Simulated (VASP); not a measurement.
**VASP inputs for CuCl (strained database structure)**

INCAR

```
IBRION = -1
SIGMA = 0.01
ALGO = Normal
LELF = .TRUE.
LASPH = .TRUE.
EDIFF = 1E-7
METAGGA = R2SCAN
LREAL = .FALSE.
NSW = 0
NELM = 120
ISIF = 2
ENCUT = 520
LWAVE = .FALSE.
NBANDS = 16
ISMEAR = 0
LCHARG = .TRUE.
PREC = Accurate
```

KPOINTS

```
KPOINTS created by Atomic Simulation Environment
0
Gamma
8 8 8
0 0 0
```

KPOINTS_OPT

```
special points
6
Reciprocal
0.0000000000 0.0000000000 0.0000000000 1
0.4999999990 0.4999681967 -0.0000318023 1
0.6249920489 0.6249522960 0.2499602471 1
0.7499761490 0.3749284471 0.3749522981 1
0.4999840994 0.4999522971 0.4999681977 1
0.7499840988 0.4999363964 0.2499522976 1
```

POSCAR

```
Cu Cl
 1.0000000000000000
     1.9232029003836533    1.1103617122261045    3.1402775762058930
    -1.9232029003836533    1.1103617122261045    3.1402775762058930
     0.0000000000000000   -2.2207234245022089    3.1402775761882138
 Cu  Cl
   1   1
Cartesian
  0.0000000000000001 -0.0000000000495743  9.3406438957786566
 -0.0000000000000000 -0.0000000000120755  2.2752428585851430
```

VASP ran with the recommended PBE PAW datasets (18 valence electrons in the cell).

**Question.** Estimate the main results of this run.

**Answer.** gap between bands v and c 0.86 eV; least direct gap 0.86 eV; pressure -2.3 GPa.

Band v is the last that the valence electrons fill when counted band by band, and c is the next. Levels in eV from the top of v:

| point | v−1 | v | c | c+1 |
| --- | --- | --- | --- | --- |
| Γ | 0.00 | 0.00 | 0.86 | 7.21 |
| X | -1.06 | -1.06 | 3.69 | 4.82 |
| K | -0.97 | -0.84 | 4.51 | 5.47 |
| L | -0.54 | -0.54 | 3.27 | 7.07 |
| W | -1.07 | -0.74 | 5.29 | 5.65 |

Timing: the r2SCAN single point behind this (2 atoms in its input) took 2.9 min on one MPI rank of Intel Xeon Platinum 8488C. Launch command: `mpirun -np 1 vasp_std`. The host was shared, so the time is rough.
